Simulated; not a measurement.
Theory: DFT PBE, scalar-relativistic, plane waves, PAW. Settings: cutoff 420 eV, Γ-centred meshes spaced at most about 0.3 Å⁻¹ (2π included), Gaussian smearing. No spin polarisation.

Each guess is relaxed in cell and atoms at zero pressure, on a coarse mesh first where it starts far from rest and then on a converged one. The steps can't lower the symmetry of the start, but it can rise. Energies are static (0 K, no zero-point motion).

Two unrelaxed guesses for Ga2O3:

A.

```cif
data_structure
_symmetry_space_group_name_H-M 'P3m1'
_symmetry_Int_Tables_number 156
_cell_length_a 3.8769
_cell_length_b 3.8769
_cell_length_c 5.5151
_cell_angle_alpha 90.000
_cell_angle_beta 90.000
_cell_angle_gamma 120.000
_cell_volume 71.79
loop_
_atom_site_label
_atom_site_type_symbol
_atom_site_symmetry_multiplicity
_atom_site_Wyckoff_symbol
_atom_site_fract_x
_atom_site_fract_y
_atom_site_fract_z
_atom_site_occupancy
Ga1 Ga 1 b 0.33333 0.66667 0.75394 1
Ga2 Ga 1 b 0.33333 0.66667 0.45532 1
O1 O 1 b 0.33333 0.66667 0.13113 1
O2 O 1 c 0.66667 0.33333 0.27908 1
O3 O 1 c 0.66667 0.33333 0.65641 1
```

B.

```cif
data_structure
_symmetry_space_group_name_H-M 'Immm'
_symmetry_Int_Tables_number 71
_cell_length_a 2.6350
_cell_length_b 3.7517
_cell_length_c 8.1864
_cell_angle_alpha 90.000
_cell_angle_beta 90.000
_cell_angle_gamma 90.000
_cell_volume 80.93
loop_
_atom_site_label
_atom_site_type_symbol
_atom_site_symmetry_multiplicity
_atom_site_Wyckoff_symbol
_atom_site_fract_x
_atom_site_fract_y
_atom_site_fract_z
_atom_site_occupancy
Ga1 Ga 4 i 0.00000 0.00000 0.66236 1
O1 O 2 d 0.00000 0.50000 0.00000 1
O2 O 4 j 0.00000 0.50000 0.67644 1
```

Question: Where do they end, and which end is lower?

Answer: B ends lower, by 84 meV/atom. A: P3m1 at 14.4 Å³/atom → P-6m2 at 15.3 Å³/atom; B: Immm at 8.1 Å³/atom → Immm at 10.7 Å³/atom. Counting O atoms around Ga (those within 1.25 times the shortest such distance or 1.15 times the sum of covalent radii; a plus sign parts nearer from farther groups), the end of A has Ga 1+3 and the end of B has Ga 6. End of A. Conventional cell: a = 3.131 Å, c = 9.023 Å. Ga has 1 O at 1.76 Å and 3 O at 1.92 Å; O on a site of symmetry 3m is surrounded by 3 Ga at 1.92 Å; around O on a site of symmetry -6m2 lie 2 Ga at 1.76 Å. End of B. Conventional cell: a = 2.939 Å, b = 3.926 Å, c = 9.285 Å. Ga is surrounded by 6 O at 2.00–2.05 Å; around O on a site of symmetry mmm lie 4 Ga at 2.05 Å; around O on a site of symmetry mm2 lie 4 Ga at 2.00–2.01 Å.

Cells without such a test can be saddle points. Shaken at random and relaxed again, the end of B came back. Neither end is the lowest form computed: that has space group C2/m (No. 12), is reached from a Materials Project cell and lies 124 meV/atom below the better end. No dispersion correction is applied, so the spacing and binding between layers, chains or molecules are poorly described (P-6m2), and this can change margins and order among such cells. Some candidate types were left out of the draw beforehand, so a known form may be missing.
